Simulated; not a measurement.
## ThOs2, a database entry at a rescaled volume

```
Os Th
1.0
     0.00000    3.90321    3.90321
     3.90321    0.00000    3.90321
     3.90321    3.90321    0.00000
Os Th
4 2
Direct
  0.62500 0.62500 0.62500
  0.12500 0.62500 0.62500
  0.62500 0.62500 0.12500
  0.62500 0.12500 0.62500
  0.00000 0.00000 0.00000
  0.25000 0.25000 0.25000
```

Single point with PBE, no spin polarisation. Cutoff 420 eV, PAW datasets, 8×8×8 Γ-centred k mesh, fermi-dirac filling (width 0.1 eV).

Task: Is it stable against the elements?

Result: -0.22 eV an atom against the elements' usual phases (free molecules for gases, crystals otherwise, with no correction for O₂ or N₂), so it is bound against them; other compounds may still compete. Relaxing would lower it.

Task: Describe some of the short contacts.

Result: Os–Os at 2.76 Å: least valence density 0.42 e/Å³ and ELF 0.38 there. Os–Th at 3.24 Å: least valence density 0.23 e/Å³ and ELF 0.23 there. Th–Th at 3.38 Å: least valence density 0.14 e/Å³ and ELF 0.06 there. These are pseudo-fields; inside the PAW spheres they differ from the all-electron ones.

Task: What happens at the Fermi level?

Result: It is a metal, with about 4.8 states/eV a cell as the mean within 0.25 eV of the Fermi level, mostly Os d (68 %) and Th d (17 %).

Task: Which element gives electrons and which takes them?

Result: Bader charges in e: Th +1.55, Os -0.77. In the mean Th gives up most and Os takes most.

Origin: a database entry at a rescaled volume.

It took 86 s on 1 thread of Arm Neoverse N1, with other jobs on the host, peak memory 0.55 GiB, starting from a saved density. The time holds forces, stress, Bader, DOS, bands, ELF.
